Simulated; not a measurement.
## LiF with Te replacing F: Gradients around a point defect

Defect: Te replacing F, cell charge -1, 54 atoms; a supercell of LiF (rock salt type, Fm-3m) built from a COD entry, with the ions relaxed around the defect (PBE).

```
Li Te F
1.0
     0.00000    6.04200    6.04200
     6.04200    0.00000    6.04200
     6.04200    6.04200    0.00000
Li Te F
27 1 26
Direct
  0.00224 0.00224 0.00224
  0.97430 0.97430 0.35904
  0.00224 0.00224 0.65995
  0.97430 0.35904 0.97430
  0.97430 0.35904 0.35904
  0.00303 0.33030 0.66667
  0.00224 0.65995 0.00224
  0.00303 0.66667 0.33030
  0.00303 0.66667 0.66667
  0.35904 0.97430 0.97430
  0.35904 0.97430 0.35904
  0.33030 0.00303 0.66667
  0.35904 0.35904 0.97430
  0.33110 0.33110 0.33110
  0.33110 0.33110 0.67338
  0.33030 0.66667 0.00303
  0.33110 0.67338 0.33110
  0.33030 0.66667 0.66667
  0.65995 0.00224 0.00224
  0.66667 0.00303 0.33030
  0.66667 0.00303 0.66667
  0.66667 0.33030 0.00303
  0.67338 0.33110 0.33110
  0.66667 0.33030 0.66667
  0.66667 0.66667 0.00303
  0.66667 0.66667 0.33030
  0.66667 0.66667 0.66667
  0.16667 0.16667 0.16667
  0.16667 0.16667 0.51925
  0.16667 0.16667 0.81408
  0.16667 0.51925 0.16667
  0.16357 0.50103 0.50103
  0.16667 0.51925 0.81408
  0.16667 0.81408 0.16667
  0.16667 0.81408 0.51925
  0.16976 0.83230 0.83230
  0.51925 0.16667 0.16667
  0.50103 0.16357 0.50103
  0.51925 0.16667 0.81408
  0.50103 0.50103 0.16357
  0.50103 0.50103 0.50103
  0.50598 0.50598 0.82736
  0.51925 0.81408 0.16667
  0.50598 0.82736 0.50598
  0.50598 0.82736 0.82736
  0.81408 0.16667 0.16667
  0.81408 0.16667 0.51925
  0.83230 0.16976 0.83230
  0.81408 0.51925 0.16667
  0.82736 0.50598 0.50598
  0.82736 0.50598 0.82736
  0.83230 0.83230 0.16976
  0.82736 0.82736 0.50598
  0.83230 0.83230 0.83230
```

Atoms are numbered from 1 in the order listed; like atoms form one site, named after its first atom.

The defect sits at fractional position (0.1667, 0.1667, 0.1667).

The numbers come from a DFT calculation (PBE, plane waves and PAW, scalar-relativistic, 420 eV cutoff, Γ-centred 3×3×3 k-points, Fermi–Dirac smearing 0.01 eV, cell charge -1).

C_Q = eQV_zz/h, which is 24.18 MHz for Q = 1 b and V_zz = 10²¹ V/m²; η = (V_xx − V_yy)/V_zz.

Moments used: Q(7Li) = -40.10 mb. A dash for C_Q marks nuclei without such a moment.

(1) What gradients do the nuclei at and around the defect feel?

Results:

(1) The run is not spin-polarised.

| site | atoms alike | distance (Å) | V_zz (10²¹ V/m²) | η | C_Q (MHz) |
| --- | --- | --- | --- | --- | --- |
| Te | 1 | 0.00 | 0.00 | – | – |
| Li2 | 6 | 2.32 | -0.24 | 0.00 | 0.235 |
| F29 | 12 | 3.01 | -3.82 | 0.37 | – |
| Li1 | 8 | 3.44 | 0.008 | 0.00 | -0.008 |
| F42 | 6 | 4.10 | -0.29 | 0.00 | – |
| Li6 | 12 | 4.50 | -0.070 | 0.82 | 0.068 |
| F32 | 8 | 4.93 | 0.45 | 0.00 | – |
| Li27 | 1 | 6.04 | 0.00 | – | 0 |

In the pure host every site is cubic and has no gradient, so all of these come from the defect and its images; values under about 0.05 can also be noise of the relaxation.

The impurity has 6 Li at 2.32 Å.

The defect repeats with the cell of 54 atoms, so it feels its images. Li6, F32 and Li27 lie about as near to a second image as to the first, so V_zz and η there (zeros too) aren't those beside a lone defect. The relaxation keeps the site symmetry m-3m of the start, so the impurity can't leave its site; a start off the site could end lower. A uniform background compensates the cell's charge. Without spin–orbit coupling the gradients at and beside Te can be off by some per cent, at some sites by more. With these PAW files V_zz is typically within 2 to 3 % of all-electron values, but misses above 10 % occur on Li. The cell keeps the host's lattice, and with the defect in it the PBE pressure is 9 GPa (in a charged cell this depends on the convention for the mean potential).

Timing: the run behind this (54 atoms in its input) took 2.9 min (wall time) on one thread of Arm Neoverse V1, with a peak memory of 1.1 GiB. Launch command: `dft run input.yaml --threads 1 --pin off --max-ram 3072MiB --backend cpu --events-out ev --progress --plain --runs-dir out`. The machine was shared, and the program was a development build.
